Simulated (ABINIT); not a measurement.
Runs of ABINIT 10.8.3 (patched build) on CSO. Symmetry: R3m, No. 160, trigonal system. Conventional cell: a = 6.588 Å, b = 6.588 Å, c = 6.071 Å, α = 90.00°, β = 90.00°, γ = 120.00°. S (site symmetry 3m) is surrounded by 1 C at 1.56 Å. O (site symmetry 3m) has 1 C at 1.18 Å as nearest neighbours. Around C (site symmetry 3m) lie 1 O at 1.18 Å. The cell comes from a database or a generator and needn't be the stable form of this composition.

| task | level | potentials or basis | cell | k mesh | cutoff (eV) | smearing | k points of the masses | bands of the masses | cutoff of the screening (Ha) | bands in the sums | wave-function cutoff in the screening (Ha) | gap on the mesh (eV) | pressure (GPa) | largest force (eV/Å) |
| --- | --- | --- | --- | --- | --- | --- | --- | --- | --- | --- | --- | --- | --- | --- |
| effective masses | PBEsol | PseudoDojo NC SR PBEsol v0.4.1 standard | as given | 5 × 5 × 5 | 1007 | fixed | [[0.4, 0.0, 0.0], [-0.2, 0.2, 0.0]] | [[8, 8], [9, 9]] | - | - | - | - | -0.9 | 1.05 |
| phonons | PBEsol | PseudoDojo NC SR PBEsol v0.4.1 standard | as given | 6 × 6 × 6 | 1007 | fixed | - | - | - | - | - | - | -0.9 | 1.05 |
| relaxation of cell and atoms | LDA | PseudoDojo NC SR LDA v0.4.1 standard | relaxed | 5 × 5 × 5 | 1143 | fermi-dirac 0.05 eV | - | - | - | - | - | 4.31 | 0.0 | - |
| single point | LDA | PseudoDojo NC SR LDA v0.4.1 standard | as given | 5 × 5 × 5 | 1143 | fermi-dirac 0.05 eV | - | - | - | - | - | 4.82 | -2.3 | (a) |

Alike in all rows: no spin polarisation.

Question: Estimate the missing entries.

Answer: (a) 1.36.

Caveats: forces of over 1 eV/Å show positions far from the minimum, so gaps and moduli don't describe the material at rest (some runs); an odd mesh through Γ misses points on the zone boundary, where band edges often lie (some runs); the masses are taken at a mesh point that needn't be the band's extremum (some runs).

Not every run made on this cell is shown here.

Time and hardware: 4 timed runs behind this took 17 s to 17 min of wall time each, on 1 to 4 threads or MPI ranks of various Arm Neoverse and Intel Xeon processors. Of these: LDA single point (3 atoms), 17 s on 4 MPI ranks; PBEsol phonon run, 7.3 min on 4 MPI ranks; LDA cell relaxation (3 atoms), 17 min on one thread. Launch command of the longest: `abinit run.abi > log 2>&1`. The times give a sense of scale, and aren't a controlled comparison. The hosts were shared, so the times are rough.
